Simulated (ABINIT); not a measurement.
The system is TaC.

```
CELL_PARAMETERS angstrom
0.00000 2.22300 2.22300
2.22300 0.00000 2.22300
2.22300 2.22300 0.00000
ATOMIC_POSITIONS crystal
Ta 0.00000 0.00000 0.00000
C 0.50000 0.50000 0.50000
```

Base run:

- Program: ABINIT 10.8.3 (patched build)
- Functional: SCAN
- Potentials or basis: JTH PAW PBE v2.0
- Cutoff: 653 eV
- k mesh: 10 × 10 × 10
- Occupations: fermi-dirac, width 0.05 eV
- Spin: no spin polarisation

Its results: band gap on the k mesh none (metal or under the smearing width); pressure 1.6 GPa.

**Question.** The run is repeated on the same cell with these changes: functional from SCAN to r2SCAN; k mesh from 10 × 10 × 10 to 6 × 6 × 6. What comes out?

**Answer.** Band gap on the k mesh none (metal or under the smearing width); pressure 5.5 GPa.

Several settings changed at once, so the effect can't be laid on one alone.

Caveats: some runs use coarse meshes; the PAW data sets were made with another functional, which shifts forces and pressure a little; spin-orbit coupling is left out, which moves the levels of the heavy elements (some runs).

Wall times with 2 atoms in the input: r2SCAN single point, 39 s; SCAN band structure, 3.4 min. They ran on one thread of Arm Neoverse V1. Launch command: `abinit run.abi > log 2>&1`. The times give a sense of scale, and aren't a controlled comparison. The hosts were shared with other jobs.
